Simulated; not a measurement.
NaTaO3: field gradients at two levels of theory

Cell: a Materials Project structure (computed, not necessarily an observed phase).

Space group Cmcm (No. 63); a = 7.7255, b = 7.8077, c = 7.8203 Å.

| site | Wyckoff | site symmetry | x | y | z |
| --- | --- | --- | --- | --- | --- |
| Na1 | 4c | m2m | 0.5000 | 0.5118 | 0.2500 |
| Na3 | 4c | m2m | 0.5000 | 0.0024 | 0.2500 |
| Ta | 8d | -1 | 0.2500 | 0.7500 | 0.5000 |
| O9 | 8g | ..m | 0.7084 | 0.7435 | 0.2500 |
| O13 | 8f | m.. | 0.5000 | 0.2916 | 0.0404 |
| O17 | 8e | 2.. | 0.2935 | 0.0000 | 0.5000 |

One atom of each set is listed; the run and its k-mesh use a cell of 20 atoms with edges of 5.49, 5.49, 7.82 Å.

First run. Computed with an electronic-structure code: DFT, PBE, plane waves and PAW, scalar-relativistic, 420 eV cutoff, Γ-centred 4×4×3 k-points, Fermi–Dirac smearing 0.02 eV.

```csv
site,V_zz (10²¹ V/m²),η
Na1,-0.99,0.78
Na3,0.51,0.69
Ta,0.83,0.70
O9,1.54,0.17
O13,1.53,0.35
O17,1.46,0.22
```

Second run. The same atoms and settings, except that the functional is r2SCAN and the cutoff is 500 eV.

(1) What does the second run give?

Answers

(1) 

| site | V_zz | η | change of V_zz |
| --- | --- | --- | --- |
| Na1 | -1.07 | 0.78 | -0.08 |
| Na3 | 0.56 | 0.64 | +0.05 |
| Ta | 0.84 | 0.76 | +0.01 |
| O9 | 1.74 | 0.16 | +0.20 |
| O13 | 1.74 | 0.35 | +0.21 |
| O17 | 1.66 | 0.19 | +0.20 |

The largest change of V_zz is on O13, from 1.53 to 1.74. In per cent, |V_zz| changes by +8 to +10 on Na, +1 on Ta, +13 to +14 on O (all sites that start above 0.5).

Without spin–orbit coupling the gradients at and beside Ta can be off by some per cent, at some sites by more. With these PAW files V_zz is typically within 2 to 3 % of all-electron values, but misses above 10 % occur on Ta.
For the first run: At this cell the principal stresses reach 5 GPa in size with PBE, which can matter for small gradients.

Of two timed runs behind this (inputs of 20 atoms), the shorter needed 32 s of wall time and the longer 71 s, on one thread of Arm Neoverse V1. Launch command: `dft run input.yaml --threads 1 --pin off --max-ram 3072MiB --backend cpu --events-out ev --progress --plain --runs-dir out`. The hosts were shared with other jobs. The program was a development build.
